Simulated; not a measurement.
# ZrGeSe: how the free axis answers a strain

ZrGeSe, P4/nmm, a = 3.719 Å, c = 8.375 Å. The structure is a COD entry; whether it is the stable form wasn't checked. The program: r2SCAN, PAW, 500 eV, Γ-centred 10×10×4 mesh on 6 atoms, Gaussian smearing 0.10 eV; no spin polarisation. Series: biaxial strain in the a-b plane, c and atoms relaxed; x is the strain in per cent. y is the change of c in per cent of 8.375 Å.

| x (%) | y (%) |
| --- | --- |
| -3.0 | ? |
| -1.5 | 2.00 |
| 0.0 | 0.00 |
| 1.5 | -1.23 |
| 3.0 | -2.19 |

Q: Fit y = c1 x + c2 x² to the other rows, say what c1 measures, and predict the missing y.

A: Least squares on the rows shown. y = −1.107 x + 0.1307 x². With no stress along c, c1 = −2C13/C33 = -1.107. At x = -3.0 the fit asked for gives 4.50 %. The run gave 5.58 %, so the fit is 1.08 % too low, 14 % of the span of the series, against an rms of 0.09 % on the fitted rows. The row lies outside the fitted range. With a term in x³ added, a fit to the same known rows (none to spare) predicts 5.27 %, so most of the miss is curvature that the known rows already hold.

1 further run of this set didn't finish or converge.

Wall times with 6 atoms in the input, where recorded: r2SCAN single point, 1.7 min on one thread of Arm Neoverse N1; r2SCAN cell relaxation (4 runs), 4.9 to 5.9 min each on one thread of Arm Neoverse V1. The times give a sense of scale, and aren't a controlled comparison. The hosts were shared with other jobs. The program was a development build.
